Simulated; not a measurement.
**AgI: pressure against volume**

The task here is to estimate one member of a computed series from the others.

Method: DFT PBE, scalar-relativistic.

## The structure to begin with

It takes space group Fm-3m (No. 225, cubic). Conventional cell: a = 6.067 Å, b = 6.067 Å, c = 6.067 Å, α = 90.00°, β = 90.00°, γ = 90.00°. Ag (site symmetry m-3m) is surrounded by 6 I at 3.03 Å. Around I (site symmetry m-3m) lie 6 Ag at 3.03 Å.

Structure file:

```
Ag I
1.0
     0.00000    3.03350    3.03350
     3.03350    0.00000    3.03350
     3.03350    3.03350    0.00000
Ag I
1 1
Direct
  0.00000 0.00000 0.00000
  0.50000 0.50000 0.50000
```

The structure is an experimental refinement, used without relaxation.

Atoms are numbered in the order of the input: Ag1, I2.

Set-up of the first run:

File input.yaml:

```yaml
crystal:
  lattice:
    - [0.0, 2.9721012423, 2.9721012423]
    - [2.9721012423, 0.0, 2.9721012423]
    - [2.9721012423, 2.9721012423, 0.0]
  atoms:
    - { symbol: Ag, position: [0.0, 0.0, 0.0] }
    - { symbol: I, position: [0.5, 0.5, 0.5] }
kpoints:
  mp_grid: { grid: [8, 8, 8] }
scf:
  occupations: { method: fermi_dirac, width: 0.02 }
hamiltonian:
  xc: pbe
  pseudopotentials: { kind: all_electron, lapw: { basis_error: 0.00025 } }
output:
  forces: true
  stress: true
  eigenvalues: true
```

Steps of the session up to this table: Volume × 0.9405, LAPW; Volume × 0.9405, PAW; Volume × 0.9405, crystal datasets; Volume × 0.97, LAPW; Volume × 0.97, PAW; Volume × 1.03, LAPW; Volume × 1.03, PAW; Volume × 1.06, LAPW; Volume × 1.06, PAW; Volume × 1.06, crystal datasets.

One table of the session follows, with a row left open; its other results are not shown here.

It belongs to the step «The equation of state». 

| method | volume (Å³/atom) | pressure (GPa) | gap on the k mesh (eV) |
| --- | --- | --- | --- |
| LAPW | 26.254 | 4.92 | 0.43 |
| LAPW | 27.077 | ? | ? |
| LAPW | 27.915 | 1.76 | 0.60 |
| LAPW | 28.752 | 0.56 | 0.68 |
| LAPW | 29.590 | -0.44 | 0.76 |
| PAW | 26.254 | 4.91 | 0.43 |
| PAW | 27.077 | 3.20 | 0.52 |
| PAW | 27.915 | 1.75 | 0.60 |
| PAW | 28.752 | 0.55 | 0.68 |
| PAW | 29.590 | -0.45 | 0.76 |
| crystal datasets | 26.254 | 4.92 | 0.43 |
| crystal datasets | 27.915 | 1.76 | 0.60 |
| crystal datasets | 29.590 | -0.45 | 0.76 |

Q: Estimate the row for LAPW, 27.077 from the others.

The run gave: pressure (GPa): 3.21; gap on the k mesh (eV): 0.52. In the column «pressure (GPa)» it lies between PAW, 27.077 (3.20) and PAW, 26.254 (4.91).

To keep in mind: Warnings in the runs' records: gradients without spin orbit, crystal datasets made.

Cost: 13 timed runs behind this (inputs of 2 atoms) took 3.7 to 18 s of wall time each (median 11 s), on one thread of Intel Xeon Platinum 8488C (Sapphire Rapids), where recorded. Some hosts were shared with other jobs. The program was a development build.
